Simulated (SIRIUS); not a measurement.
Li2S:

```
CELL_PARAMETERS angstrom
0.00000 2.84450 2.84450
2.84450 0.00000 2.84450
2.84450 2.84450 0.00000
ATOMIC_POSITIONS crystal
S 0.00000 0.00000 0.00000
Li 0.75000 0.75000 0.75000
Li 0.25000 0.25000 0.25000
```

* Program: SIRIUS 7.10.0
* Task: single point
* Functional: PBE
* Potentials or basis: PseudoDojo 0.4.1 PBE standard (scalar relativistic)
* Cutoff: 1030 eV
* Density cutoff: 4119 eV
* k mesh: 8 × 8 × 8
* Occupations: fermi-dirac, width 0.05 eV
* Spin: no spin polarisation

On this cell: pressure 0.4 GPa; largest force zero by symmetry; band gap on the k mesh 3.39 eV.

The same run follows on a disturbed copy (atoms moved at random, drawn with an rms of 0.05 Å):

```
CELL_PARAMETERS angstrom
0.00000 2.84450 2.84450
2.84450 0.00000 2.84450
2.84450 2.84450 0.00000
ATOMIC_POSITIONS crystal
S 0.00031 0.99598 0.01572
Li 0.73735 0.74867 0.74925
Li 0.24848 0.25826 0.24479
```

What changes?

The energy moves by +5.0 meV/atom; pressure 0.5 GPa; largest force 0.284 eV/Å; band gap on the k mesh 3.34 eV.

Forces in eV/Å, atoms in the order of the input:
```
S   -0.093 -0.267  0.012
Li   0.072  0.167  0.086
Li   0.022  0.101 -0.098
```

Stress tensor (GPa, compression positive):
```
 0.52 -0.13 -0.08
-0.13  0.44 -0.06
-0.08 -0.06  0.57
```

A k mesh can miss the band edges.

Of two timed runs behind this (PBE single point; inputs of 3 atoms), the shorter needed 41 s of wall time and the longer 5.5 min, on one thread of Arm Neoverse V1. The hosts were shared with other jobs.
